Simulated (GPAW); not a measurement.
# TiO (Pm-3m) in GPAW: settings compared, part 2 of 2

GPAW 26.7.0.

## 4. Relaxation of cell and atoms, PBEsol+D4

File run.py:

```python
from ase import Atoms
from ase.calculators.mixing import SumCalculator
from ase.filters import FrechetCellFilter
from ase.io import write
from ase.optimize import BFGS
from dftd4.ase import DFTD4
from gpaw import GPAW, PW, setup_paths

setup_paths.insert(0, '.')

atoms = Atoms(['Ti', 'Ti', 'Ti', 'O', 'O', 'O'],
              cell=[[4.086668, 0.0, 0.0],
                    [0.0, 4.086668, 0.0],
                    [0.0, 0.0, 4.086668]],
              scaled_positions=[[0.5, 0.0, 0.5],
                                [0.0, 0.5, 0.5],
                                [0.5, 0.5, 0.0],
                                [0.0, 0.0, 0.5],
                                [0.5, 0.0, 0.0],
                                [0.0, 0.5, 0.0]],
              pbc=True)

calc = GPAW(mode=PW(800),
            xc='PBEsol',
            kpts={'size': (6, 6, 6), 'gamma': True},
            occupations={'name': 'fermi-dirac', 'width': 0.05},
            nbands=49,
            convergence={'density': 1e-05, 'forces': 0.0001},
            maxiter=150,
            txt='gpaw.txt')
atoms.calc = SumCalculator([calc, DFTD4(method='pbesol')])
opt = BFGS(FrechetCellFilter(atoms), trajectory='relax.traj', logfile='-')
done = opt.run(fmax=0.02, steps=60)
calc.write('gs.gpw')
write('result.traj', atoms)
print('Converged:', done)
print('Cell:', atoms.cell.cellpar().round(4))
print('Volume:', round(atoms.get_volume(), 4))
print(atoms.get_scaled_positions().round(5))
```

Potentials or basis: PAW data sets generated in the run's folder for this functional, pw.

On the command line:

```bash
$ gpaw-setup -f PBEsol O Ti
$ OMP_NUM_THREADS=1 python run.py
```

gpaw.txt:

```text
__  _  _
 | _ |_)|_||  |
 |__||  | ||/\| - 26.7.0

Input parameters:
  mode=PW(ecut=800.0),
  convergence={'density': 1e-05, 'forces': 0.0001},
  kpts=MonkhorstPack(size=(6, 6, 6), gamma=True),
  maxiter=150,
  nbands=49,
  occupations=Occupations(name='fermi-dirac', width=0.05),
  xc=XC(name='PBEsol')

Diagonalizing LCAO Hamiltonian
Converting LCAO to pw mode
    .---------.
   /|         |
  / |         |
 *  |         |
 | Ti         |
 |  .---------.
 O O  Tii    /
 |/         /
 *----O----*

Atoms  # Å, Bohr magnetons
|   | symbol |        x |        y |        z |    initial magnetic moments |
|---|--------|----------|----------|----------|-----------------------------|
| 0 |     Ti | 2.043334 | 0.000000 | 2.043334 | ( 0.0000,  0.0000,  0.0000) |
| 1 |     Ti | 0.000000 | 2.043334 | 2.043334 | ( 0.0000,  0.0000,  0.0000) |
| 2 |     Ti | 2.043334 | 2.043334 | 0.000000 | ( 0.0000,  0.0000,  0.0000) |
| 3 |      O | 0.000000 | 0.000000 | 2.043334 | ( 0.0000,  0.0000,  0.0000) |
| 4 |      O | 2.043334 | 0.000000 | 0.000000 | ( 0.0000,  0.0000,  0.0000) |
| 5 |      O | 0.000000 | 2.043334 | 0.000000 | ( 0.0000,  0.0000,  0.0000) |

Unit cell  # Å
| periodic |        x |        y |        z |  lengths |    angles |
|----------|----------|----------|----------|----------|-----------|
|      yes | 4.086668 | 0.000000 | 0.000000 | 4.086668 | 90.000000 |
|      yes | 0.000000 | 4.086668 | 0.000000 | 4.086668 | 90.000000 |
[... 561 lines left out ...]
| 0 |     Ti |  2.013577 | -0.000000 |  2.013577 | ( 0.0000,  0.0000,  0.0000) |
| 1 |     Ti | -0.000000 |  2.013577 |  2.013577 | ( 0.0000,  0.0000,  0.0000) |
| 2 |     Ti |  2.013577 |  2.013577 | -0.000000 | ( 0.0000,  0.0000,  0.0000) |
| 3 |      O |  0.000000 | -0.000000 |  2.013577 | ( 0.0000,  0.0000,  0.0000) |
| 4 |      O |  2.013577 | -0.000000 | -0.000000 | ( 0.0000,  0.0000,  0.0000) |
| 5 |      O | -0.000000 |  2.013577 | -0.000000 | ( 0.0000,  0.0000,  0.0000) |
[... 250 lines left out ...]
No gap
No difference between direct/indirect transitions

Stress tensor  # eV/Ang^3
|         x |         y |         z |
|-----------|-----------|-----------|
| -0.015210 | -0.000000 | -0.000000 |
| -0.000000 | -0.015210 | -0.000000 |
| -0.000000 | -0.000000 | -0.015210 |

Forces  # eV/Ang
|        x |        y |       z |
|----------|----------|---------|
| -0.00000 |  0.00000 | 0.00000 |  # Ti   0
|  0.00000 |  0.00000 | 0.00000 |  # Ti   1
|  0.00000 | -0.00000 | 0.00000 |  # Ti   2
| -0.00000 | -0.00000 | 0.00000 |  # O    3
|  0.00000 |  0.00000 | 0.00000 |  # O    4
|  0.00000 | -0.00000 | 0.00000 |  # O    5

Interpolating wave functions to new cell

         Ti
       O    Ti
         O    Ti
            O

Atoms  # Å, Bohr magnetons
|   | symbol |         x |         y |         z |    initial magnetic moments |
|---|--------|-----------|-----------|-----------|-----------------------------|
| 0 |     Ti |  2.014926 | -0.000000 |  2.014926 | ( 0.0000,  0.0000,  0.0000) |
| 1 |     Ti | -0.000000 |  2.014926 |  2.014926 | ( 0.0000,  0.0000,  0.0000) |
| 2 |     Ti |  2.014926 |  2.014926 |  0.000000 | ( 0.0000,  0.0000,  0.0000) |
| 3 |      O |  0.000000 | -0.000000 |  2.014926 | ( 0.0000,  0.0000,  0.0000) |
| 4 |      O |  2.014926 | -0.000000 | -0.000000 | ( 0.0000,  0.0000,  0.0000) |
| 5 |      O | -0.000000 |  2.014926 |  0.000000 | ( 0.0000,  0.0000,  0.0000) |
[... 249 lines left out ...]
No gap
No difference between direct/indirect transitions

Stress tensor  # eV/Ang^3
|         x |         y |         z |
|-----------|-----------|-----------|
| -0.012259 | -0.000000 |  0.000000 |
| -0.000000 | -0.012259 |  0.000000 |
|  0.000000 |  0.000000 | -0.012259 |

Forces  # eV/Ang
|        x |        y |        z |
|----------|----------|----------|
| -0.00000 | -0.00000 |  0.00000 |  # Ti   0
|  0.00000 | -0.00000 |  0.00000 |  # Ti   1
| -0.00000 |  0.00000 |  0.00000 |  # Ti   2
|  0.00000 |  0.00000 | -0.00000 |  # O    3
| -0.00000 | -0.00000 |  0.00000 |  # O    4
| -0.00000 |  0.00000 |  0.00000 |  # O    5

# Writing to gs.gpw (mode='')
```

Wall time 3.3 min (1 thread of Arm Neoverse V2, shared host); peak memory 0.35 GiB.

Results:

| Property | Result |
| --- | --- |
| Free energy | -53.9305 eV |
| Relaxed volume | 10.91 Å³/atom |
| Relaxed cell | a = 4.030 Å, b = 4.030 Å, c = 4.030 Å, α = 90.00°, β = 90.00°, γ = 90.00° |
| Space group after relaxing (to 0.05 Å) | Pm-3m (No. 221) |
| Energy gained by relaxing | 12.3 meV/atom |
| Ionic steps | 4 |
| Pressure after relaxing | 0.0 GPa |
| Band gap on the k mesh | none (metal or under the smearing width) |
| Dispersion energy per atom | -0.127 eV |

The path:
```
step  energy change (eV)  largest force (eV/Å)  pressure (GPa)  volume (Å³)
   1              0.0000                0.0000           -8.83        68.25
   2             -0.0153                0.0000           -7.97        67.95
   3             -0.0736                0.0000            0.44        65.31
   4             -0.0740                0.0000           -0.02        65.44
```

Final structure:
```cif
data_structure
_symmetry_space_group_name_H-M 'P 1'
_symmetry_Int_Tables_number 1
_cell_length_a 4.0299
_cell_length_b 4.0299
_cell_length_c 4.0299
_cell_angle_alpha 90.000
_cell_angle_beta 90.000
_cell_angle_gamma 90.000
_cell_volume 65.44
loop_
_atom_site_label
_atom_site_type_symbol
_atom_site_fract_x
_atom_site_fract_y
_atom_site_fract_z
_atom_site_occupancy
Ti1 Ti 0.50000 0.00000 0.50000 1
Ti2 Ti 0.00000 0.50000 0.50000 1
Ti3 Ti 0.50000 0.50000 0.00000 1
O1 O 0.00000 0.00000 0.50000 1
O2 O 0.50000 0.00000 0.00000 1
O3 O 0.00000 0.50000 0.00000 1
```

Caveat: the real-space grid changes only in steps as the cell moves; semilocal functionals often make such compounds metallic where correlation or magnetic order opens a gap, which also shifts bond lengths; pairwise dispersion overbinds metals, which lowers pressure and volume.

## 5. Summary

| level | gap on the mesh (eV) | pressure (GPa) | relaxed volume (Å³/atom) |
| --- | --- | --- | --- |
| PBEsol+D3(BJ) | none | 0.0 | 10.77 |
| PBEsol+D3(BJ)+ATM | none | 0.0 | 10.81 |
| PBEsol+D4 | none | 0.0 | 10.91 |

Alike in all rows: task relaxation of cell and atoms; potentials or basis PAW data sets generated in the run's folder for this functional, pw; no spin polarisation; cell relaxed; k mesh 6 × 6 × 6; cutoff (eV) 800; smearing fermi-dirac 0.05 eV.

Caveats: the real-space grid changes only in steps as the cell moves; semilocal functionals often make such compounds metallic where correlation or magnetic order opens a gap, which also shifts bond lengths; pairwise dispersion overbinds metals, which lowers pressure and volume.

Total energies depend on the potentials used, so only differences within one code and one set of settings carry meaning.
